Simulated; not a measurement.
**La2Sb**

Level of theory: DFT, PBE, scalar-relativistic, no spin polarisation; plane waves to 420 eV with PAW datasets, 8×8×8 k-mesh, Gaussian smearing of 0.05 eV; PAW files: the program's generated set soft_2.

```
La Sb
1.0
    -2.33031    2.33031    9.11032
     2.33031   -2.33031    9.11032
     2.33031    2.33031   -9.11032
La Sb
4 2
Direct
  0.50000 0.00000 0.50000
  0.00000 0.50000 0.50000
  0.32120 0.32120 0.00000
  0.67880 0.67880 0.00000
  0.13793 0.13793 0.00000
  0.86207 0.86207 0.00000
```

The chain of runs began from a cell as deposited in COD, expanded in volume.

Cell and atoms are those of this level's equilibrium.

The cell has space group I4/mmm (read at 0.01 Å). In it the stress is 0.00, 0.00, -0.02, 0.00, 0.00, 0.00 GPa and the largest force component 0.002 eV/Å. Each change below starts from this cell, without further relaxation. Stress is in GPa, positive in compression, in the order xx, yy, zz, yz, xz, xy; energies are counted from the cell above and are free energies with the smearing's entropy, which match forces and stress in a metal.

What happens when atom 5 (Sb) is moved by 0.05 Å along z?

The energy changes by 6.5 meV per cell, and the force on it along the shift is -0.263 eV/Å (−F/u = 5.26 eV/Å²). Stress: -0.01, -0.01, 0.00, 0.00, 0.00, 0.00.
| atom | Fx (eV/Å) | Fy | Fz |
| --- | --- | --- | --- |
| La1 | 0.000 | 0.000 | 0.063 |
| La2 | 0.000 | 0.000 | 0.063 |
| La3 | 0.000 | 0.000 | 0.092 |
| La4 | 0.000 | 0.000 | 0.033 |
| Sb5 | 0.000 | 0.000 | -0.263 |
| Sb6 | 0.000 | 0.000 | 0.012 |
In a harmonic crystal the energy would rise by −½F·u = ½ × 5.26 × 0.05² eV = 6.6 meV, which matches.

What happens when atom 5 (Sb) is moved by 0.12 Å along x?

The energy changes by 29.5 meV per cell, and the force on it along the shift is -0.492 eV/Å (−F/u = 4.10 eV/Å²). Stress: 0.08, 0.10, 0.02, 0.00, -0.19, 0.00.
```tsv
atom	Fx (eV/Å)	Fy	Fz
La1	0.072	0.000	0.007
La2	0.101	0.000	-0.031
La3	0.000	0.000	-0.006
La4	0.324	0.000	0.023
Sb5	-0.492	0.000	0.008
Sb6	-0.005	0.000	0.000
```
In a harmonic crystal the energy would rise by −½F·u = ½ × 4.10 × 0.12² eV = 29.5 meV, which matches.

A single strain component, atoms carried along, gave the stress 0.65, 0.65, 2.32, 0.00, 0.00, 0.00. Which component, and about how large?

An engineering strain of -2 % in zz; the energy changes by 27.8 meV per cell.

What stress follows from an engineering strain of 1 % in xx, atoms carried along?

-0.80, -0.35, -0.31, 0.00, 0.00, 0.00 GPa; the energy changes by 5.0 meV per cell.
```tsv
atom	Fx (eV/Å)	Fy	Fz
La1	0.000	0.000	0.000
La2	0.000	0.000	0.000
La3	0.000	0.000	0.019
La4	0.000	0.000	-0.019
Sb5	0.000	0.000	-0.003
Sb6	0.000	0.000	0.003
```
The change of the stress over the strain gives a clamped-atom stiffness of about 80 GPa for this component, a secant value that lies under the elastic constant in tension and over it in compression, by several per cent for each per cent of strain.
In a harmonic crystal the energy would rise by V(½Cε² − σ₀ε), with σ₀ the stress of the unstrained cell, = 4.9 meV, which matches.

All atoms and the cell are disturbed at random:
```
CELL_PARAMETERS angstrom
-2.43956 2.32834 9.18563
2.24877 -2.29615 9.12859
2.41631 2.27290 -9.17739
ATOMIC_POSITIONS crystal
La 0.50265 0.00322 0.50564
La 0.99065 0.50502 0.49485
La 0.31317 0.31817 0.99150
La 0.67825 0.67964 0.00227
Sb 0.14867 0.13252 0.00470
Sb 0.86660 0.86142 0.00104
```
Give the energy change, the stress and the forces.

39.9 meV per cell; stress 0.32, 0.89, -0.14, -0.23, 0.67, 0.44 GPa.
```tsv
atom	Fx (eV/Å)	Fy	Fz
La1	-0.046	-0.025	0.011
La2	-0.084	0.139	-0.023
La3	-0.011	0.161	0.067
La4	-0.053	0.098	0.149
Sb5	0.191	-0.223	-0.044
Sb6	0.002	-0.150	-0.161
```

All atoms and the cell are disturbed at random:
```
CELL_PARAMETERS angstrom
-2.40419 2.26050 9.09826
2.20926 -2.34545 9.07013
2.42628 2.36753 -9.11999
ATOMIC_POSITIONS crystal
La 0.49951 0.97641 0.47337
La 0.00658 0.48638 0.50779
La 0.32073 0.31637 0.99338
La 0.67289 0.70455 0.00300
Sb 0.14032 0.15269 0.01551
Sb 0.85997 0.86359 0.00695
```
Give the energy change, the stress and the forces.

184.9 meV per cell; stress 0.72, 0.68, 1.66, 0.37, 0.53, -0.41 GPa.
```tsv
atom	Fx (eV/Å)	Fy	Fz
La1	0.346	0.064	0.101
La2	0.100	-0.172	0.363
La3	0.174	-0.006	-0.026
La4	-0.170	0.277	-0.990
Sb5	-0.055	-0.161	-0.119
Sb6	-0.395	-0.002	0.672
```

Spin–orbit coupling, which matters for such heavy elements, is left out.

Antimony sits in a somewhat stiffer well along the tetragonal axis than across it, and the reaction forces show why. A shift along z works against the lanthanum directly above it and the square lanthanum net below, whereas a shift along x is resisted mainly by the four lanthanum atoms lying almost level with it. This is largely bond stretching, in contacts that combine charge transfer to Sb 5p with La 5d–Sb 5p covalency. La1 departs from that picture: it takes up an appreciable force even though the x shift is perpendicular to its bonds, which suggests non-central or electron-mediated coupling, as expected in a metal with electrons left over after the antimony p shell is filled.

The clamped lattice is also stiffer along z than along x, by more than the difference between compression and tension would explain, probably because the steep La–Sb contacts brace the layers. The structure is thus not weakly bound between layers, but single-atom shifts repeated in every cell do not establish dynamical stability at other wavevectors.

Timing: 7 timed runs behind this (PBE single point; inputs of 6 atoms) took 27 s to 2.2 min of wall time each (median 81 s), on 4 threads of AMD EPYC (Zen 3). Launch command: `dft run input.yaml --threads 4 --pin off --max-ram 8192MiB --backend cpu --events-out ev --progress --plain --runs-dir out`. The hosts were shared with other jobs. The program was a development build.
